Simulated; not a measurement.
The cell is the one relaxed in the Materials Project (mp-7487), not relaxed further here; entries there can be hypothetical.

BaO: DFT, LDA, all-electron LAPW, scalar-relativistic.

Command: `dft run input.yaml --threads 1 --pin off --max-ram 4096MiB --backend cpu --events-out ev --progress --plain --runs-dir out` The run took about 27 s on 1 thread of a shared machine.

```yaml
crystal:
  lattice:
    - [4.759217, 0.0, 0.0]
    - [0.0, 4.759217, 0.0]
    - [0.0, 0.0, 3.951357]
  atoms:
    - { symbol: Ba, position: [0.0, 0.5, 0.27246] }
    - { symbol: Ba, position: [0.5, 0.0, 0.72754] }
    - { symbol: O, position: [0.5, 0.5, 0.0] }
    - { symbol: O, position: [0.0, 0.0, 0.0] }
kpoints:
  mp_grid: { grid: [5, 5, 6] }
  band_path:
    path:
      - [0.0, 0.0, 0.0]
      - [0.0, 0.5, 0.0]
      - [0.5, 0.5, 0.0]
      - [0.0, 0.0, 0.0]
      - [0.0, 0.0, 0.5]
      - [0.0, 0.5, 0.5]
      - [0.5, 0.5, 0.5]
      - [0.0, 0.0, 0.5]
      - [0.0, 0.5, 0.0]
    npoints: 14
scf:
  occupations: { method: fermi_dirac, width: 0.02 }
hamiltonian:
  xc: lda
  pseudopotentials: { kind: all_electron, lapw: { basis_error: 0.0005 } }
output:
  forces: true
  stress: true
  eigenvalues: true
  populations: true
  dos: { projected: true, de: 0.2, e_range: [-14, 8] }
```

Output:

```
Ba: projections on atomic orbitals take those of the free atom 1s2 2s2 2p6 3s2 3p6 3d10 4s2 4p6 4d10 5s2 5p6 6s2, of charge +0.00 (hamiltonian.pseudopotentials.projection_atoms)
O: projections on atomic orbitals take those of the free atom 1s2 2s2 2p4, of charge +0.00 (hamiltonian.pseudopotentials.projection_atoms)
LAPW: plane waves up to 7.969 Å⁻¹, error target 5.0e-4 eV per atom; small_component_spin mean_spin; O in spheres of 1.215 Å, 6 of its electrons in bands, Dirac shells []; Ba in spheres of 1.397 Å, 28 of its electrons in bands, Dirac shells []
Engine: dft
Pseudopotentials: kind: all_electron
Pseudopotential: Ba, LAPW, valence charge 28, Koelling and Harmon's equation, gaussian nucleus
Pseudopotential: O, LAPW, valence charge 6, Koelling and Harmon's equation, gaussian nucleus
Functional definition: SPW92
  exchange = slater_x
  correlation = pw_c
Crystal: 4 atoms, lattice volume = 89.499 Å³
Basis set: ecut = 241.9337842366535 eV, 755 PW (Γ), exchange–correlation at level 2
Bands: 41, of which v1, the nominal top of the filled ones, is band 34 counted from 1 (33 counted from 0)
Symmetry: 16 space group operations
Space group: P4/nmm (ITA 129), of the structure as read, at distance tolerance 4.5e-5 Å
k-points: 24 of 150
Non-local potential: Ba, projectors of the file, none
Non-local potential: O, projectors of the file, none
Initial density: superposition of atomic densities (chi_scale 0.1, normalization cell, long waves kept (reshape's long-wave potential 0.00 eV rms))
Initial wavefunctions: plane waves of lowest kinetic energy (no species holds an atomic orbital)
Functional: x = slater, c = lda
iter 1 solved again at ethr=1.22e-2 eV; its pass at ethr=1.00e-1 eV (dr2=8.30e0 eV) is discarded
SCF iter   1: F=—  HF=-446487.787361 eV  |F-HF|=—  |Δ(HF+E_count)|=         —  Δρ=6.85e-2  dr2=8.29e0  ethr=1.22e-2  ⟨swp⟩=2.0  Hψ=6710  notcnv=0
preconditioner: auto → Resta (q_TF=auto, 2.606 Å⁻¹)  ε∞=2.9  [insulator: Δε(μ)=5.950 eV  Ē_g=16.074 eV  σ=0.020 eV  W_gap=1.00  n_scr=26 (ndim 8)  ℏωp=22.2 eV  f_vac=0.000  D(μ)=0.00/eV (n_scr^D=0)  ε∞_Penn≈2.9]
iter 2 solved again at ethr=1.13e-3 eV; its pass at ethr=1.22e-2 eV (dr2=7.70e-1 eV) is discarded
SCF iter   2: F=—  HF=-446484.923804 eV  |F-HF|=—  |Δ(HF+E_count)|=    2.86e0  Δρ=2.76e-2  dr2=7.71e-1  ethr=1.13e-3  ⟨swp⟩=2.0  Hψ=5620  notcnv=0
SCF iter   3: F=—  HF=-446482.806950 eV  |F-HF|=—  |Δ(HF+E_count)|=    2.12e0  Δρ=2.45e-2  dr2=1.17e0  ethr=1.13e-3  ⟨swp⟩=3.2  Hψ=3646  notcnv=0
SCF iter   4: F=—  HF=-446483.031206 eV  |F-HF|=—  |Δ(HF+E_count)|=         —  Δρ=2.59e-2  dr2=1.12e0  ethr=1.13e-3  ⟨swp⟩=3.3  Hψ=3619  notcnv=0
the basis was enlarged: its passes take 929.5 KiB over the memory plan, 1 of 1 planned eigensolver slots
SCF iter   5: F=—  HF=-446482.458339 eV  |F-HF|=—  |Δ(HF+E_count)|=   5.73e-1  Δρ=1.38e-3  dr2=2.07e-3  ethr=1.13e-3  ⟨swp⟩=3.0  Hψ=3403  notcnv=0
SCF iter   6: F=—  HF=-446482.457115 eV  |F-HF|=—  |Δ(HF+E_count)|=   1.22e-3  Δρ=3.46e-4  dr2=1.29e-4  ethr=3.05e-6  ⟨swp⟩=3.0  Hψ=3410  notcnv=0
SCF iter   7: F=—  HF=-446482.457117 eV  |F-HF|=—  |Δ(HF+E_count)|=   2.31e-6  Δρ=3.22e-4  dr2=1.73e-4  ethr=1.90e-7  ⟨swp⟩=3.0  Hψ=3251  notcnv=0
SCF iter   8: F=—  HF=-446482.457057 eV  |F-HF|=—  |Δ(HF+E_count)|=   6.00e-5  Δρ=8.07e-5  dr2=1.26e-5  ethr=1.90e-7  ⟨swp⟩=2.2  Hψ=3176  notcnv=0
SCF iter   9: F=—  HF=-446482.457053 eV  |F-HF|=—  |Δ(HF+E_count)|=   4.02e-6  Δρ=2.10e-5  dr2=8.74e-7  ethr=1.86e-8  ⟨swp⟩=2.1  Hψ=3170  notcnv=0
SCF iter  10: F=-446482.457052 eV  HF=-446482.457052 eV  |F-HF|=1.66e-8  |Δ(HF+E_count)|=   3.85e-7  Δρ=2.28e-6  dr2=9.41e-9  ethr=1.29e-9  ⟨swp⟩=2.9  Hψ=3227  notcnv=0
SCF 1 converged in 10 iterations: F = -446482.457052 eV  dr2 = 9.41e-9
NSCF: frozen V_eff on 113 k-points
SCF converged after 10 iterations
Free energy (F): -446482.457052 eV
Harris-Foulkes:  -446482.457052 eV  (|F-HF|=1.66e-8)
Internal energy: -446482.457052 eV  (E = F + TS)
E sigma→0 (E₀):  -446482.457052 eV
Fermi energy:    11.388320 eV
--- Per-component energies (eV) ---
  E_band       = -4239.351456
  E_kinetic    = 475322.385530
  E_xc         = -10886.163519
  E_electrostatic = -910918.679063  (all electrons and nuclei)
  E_smearing   = -0.000000  (= −TS)
  E_closure    = 0.000000  (closes the sum)
  E_atoms      = -446456.458992  (free atoms, spherical and without spin; not in F)
  Σ components = -446482.457052   (vs F -446482.457052, Δ=0.00e0)
  Basis errors (estimates in eV, not in F): energy 2.1e-4 per atom: plane waves 1.8e-4 (1.1e-4 summed), levels above the bands 1.0e-128, relativity 4.2e-9, radial functions 2.8e-5, core shells 5.6e-8; eigenvalues (radial functions only) 6.6e-6; not estimated: angular momenta, meshes, grids; target (lapw.basis_error) 5.0e-4; muffin-tin radii O 1.215 Å, Ba 1.397 Å
--- Forces (eV/Å), atoms counted from 1 ---
  atom   1  Ba     0.00000000     0.00000000    -0.45393233
  atom   2  Ba     0.00000000     0.00000000     0.45393233
  atom   3  O      0.00000000     0.00000000    -0.00000000
  atom   4  O      0.00000000     0.00000000     0.00000000
  max |Σ_I F_I| component: 0.00e0 eV/Å
--- Stress (GPa, compression-positive) ---
       -7.898275       0.000000       0.000000
        0.000000      -7.898275       0.000000
        0.000000       0.000000      -5.361293
  P = ⅓ Tr σ = -7.0526 GPa (-70.526 kbar)
--- Band table (eV; the first three rows and the last of 24) ---
  k-point 0: bands = ["-224.5207", "-224.5207", "-161.9253", "-161.9253", "-161.8930", "-161.8930", "-161.8930", "-161.8930", "-71.0574", "-71.0574", "-71.0440", "-71.0440", "-71.0439", "-71.0439", "-71.0242", "-71.0240", "-71.0138", "-71.0137", "-15.6768", "-15.3214", "-4.8125", "-4.6758", "-1.3291", "-1.3291", "-0.3471", "-0.2288", "-0.2288", "-0.1808", "8.6350", "9.3893", "9.5166", "9.5166", "9.9770", "9.9770", "12.6847", "13.8790", "14.0276", "14.4495", "15.6407", "16.6581", "16.6581"]
  k-point 1: bands = ["-224.5207", "-224.5207", "-161.9253", "-161.9253", "-161.8930", "-161.8930", "-161.8930", "-161.8930", "-71.0574", "-71.0574", "-71.0439", "-71.0439", "-71.0439", "-71.0439", "-71.0242", "-71.0240", "-71.0138", "-71.0137", "-15.6380", "-15.3281", "-4.8594", "-4.6630", "-1.2408", "-1.2408", "-0.5960", "-0.2785", "-0.2785", "-0.2411", "8.6158", "9.0910", "9.3737", "9.3737", "9.8770", "9.8770", "13.3081", "14.0819", "14.6274", "15.0115", "16.1717", "16.4575", "16.4575"]
  k-point 2: bands = ["-224.5207", "-224.5207", "-161.9253", "-161.9253", "-161.8930", "-161.8930", "-161.8930", "-161.8930", "-71.0574", "-71.0574", "-71.0439", "-71.0439", "-71.0439", "-71.0439", "-71.0242", "-71.0241", "-71.0137", "-71.0137", "-15.5418", "-15.3594", "-4.9566", "-4.6370", "-1.0071", "-1.0071", "-1.0049", "-0.4353", "-0.4353", "-0.3958", "8.4824", "8.6007", "9.1455", "9.1455", "9.6321", "9.6321", "14.6653", "14.9751", "16.1529", "16.1580", "16.1986", "16.1986", "17.0492"]
  k-point 23: bands = ["-224.5207", "-224.5207", "-161.9253", "-161.9253", "-161.8930", "-161.8930", "-161.8930", "-161.8930", "-71.0573", "-71.0573", "-71.0439", "-71.0439", "-71.0439", "-71.0439", "-71.0241", "-71.0241", "-71.0137", "-71.0137", "-15.4033", "-15.4004", "-5.2121", "-5.1747", "-1.4276", "-1.2234", "-0.9695", "-0.8028", "0.4451", "0.4575", "8.8666", "9.0947", "9.2387", "9.3595", "9.6920", "9.7993", "14.4977", "14.6782", "14.7173", "15.0911", "15.8451", "16.5165", "17.9716"]
--- Löwdin populations: 4 sites ---
  site symbol       q [e]
     0     Ba     54.2653
     1     Ba     54.2653
     2      O      9.2931
     3      O      9.2931
  spilling = 0.006901 (of n_electrons = 128.000000)
```

populations.tsv:

```
# site	symbol	l	j	q
# orbitals = lowdin
# n_electrons = 128.000000
# spilling = 0.006901
# projection_atom_Ba: 1s2 2s2 2p6 3s2 3p6 3d10 4s2 4p6 4d10 5s2 5p6 6s2
# projection_atom_O: 1s2 2s2 2p4
0	Ba	0_1S	-	1.999999
0	Ba	0_2S	-	1.999980
0	Ba	0_3S	-	1.999736
0	Ba	0_4S	-	1.996991
0	Ba	0_5S	-	1.949864
0	Ba	0_6S	-	0.383636
0	Ba	1_2P	-	5.999999
0	Ba	1_3P	-	5.999985
0	Ba	1_4P	-	5.999669
0	Ba	1_5P	-	5.935546
0	Ba	2_3D	-	9.999991
0	Ba	2_4D	-	9.999889
1	Ba	0_1S	-	1.999999
1	Ba	0_2S	-	1.999980
1	Ba	0_3S	-	1.999736
1	Ba	0_4S	-	1.996991
1	Ba	0_5S	-	1.949864
1	Ba	0_6S	-	0.383636
1	Ba	1_2P	-	5.999999
1	Ba	1_3P	-	5.999985
1	Ba	1_4P	-	5.999669
1	Ba	1_5P	-	5.935546
1	Ba	2_3D	-	9.999991
1	Ba	2_4D	-	9.999889
2	O	0_1S	-	1.999401
2	O	0_2S	-	1.903623
2	O	1_2P	-	5.390037
3	O	0_1S	-	1.999401
3	O	0_2S	-	1.903623
3	O	1_2P	-	5.390037
```
